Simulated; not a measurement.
**AgPd under pressure: fit and missing row**

AgPd, R-3m, a = 2.825 Å, c = 13.852 Å. The structure is a Materials Project entry; whether it is the stable form wasn't checked. The program: r2SCAN, PAW, 500 eV, Γ-centred 18×18×18 mesh on 2 atoms, Gaussian smearing 0.10 eV; no spin polarisation. Cell and atoms are relaxed at each pressure, and no other structure is tried, so the rows at high pressure may lie past a change of phase.

```
V (Å³/atom) P (GPa)
          ?    59.98
     13.835    30.01
     14.672    15.00
     15.189     8.00
     15.641     2.99
     15.954     0.02
     16.322    -3.01
```

Problem. Take V0 = 15.954 Å³/atom, count pressures from its P0 = 0.02 GPa, fit the third-order Birch–Murnaghan form to the other rows, and predict the missing volume.

Solution. With the Eulerian strain f = ½[(V0/V)^(2/3) − 1] and y = (P − P0)/[3f(1 + 2f)^(5/2)], the form is the line y = B0 + 1.5 B0 (B0′ − 4) f. Rows (f, y): 0.04983, 158.2; 0.02872, 151.2; 0.01665, 147.2; 0.00665, 144.0; -0.00754, 139.1. Means f = 0.01886, y = 147.94; Σ(Δf)² = 0.001907, ΣΔfΔy = 0.6330; the slope is their ratio. y = 141.7 + 331.9 f GPa, so B0 = 141.7 GPa and B0′ = 4 + 2 × (331.9)/(3 × 141.7) = 5.56. P = 59.98 GPa is met at f = 0.08130 (y = 168.68), so V = V0 (1 + 2f)^(−3/2) = 12.727 Å³/atom. The run gave 12.722 Å³/atom, so the fit is 0.005 Å³/atom too high, a small miss on the scale of the series. The form still works here, 91 % of the fitted range beyond its end.

Run times: 7 of the runs behind this (inputs of 2 atoms) took 68 to 91 s of wall time each (median 81 s), on one thread (processor not recorded). Among them: r2SCAN cell relaxation, 82 s. The program was a development build.
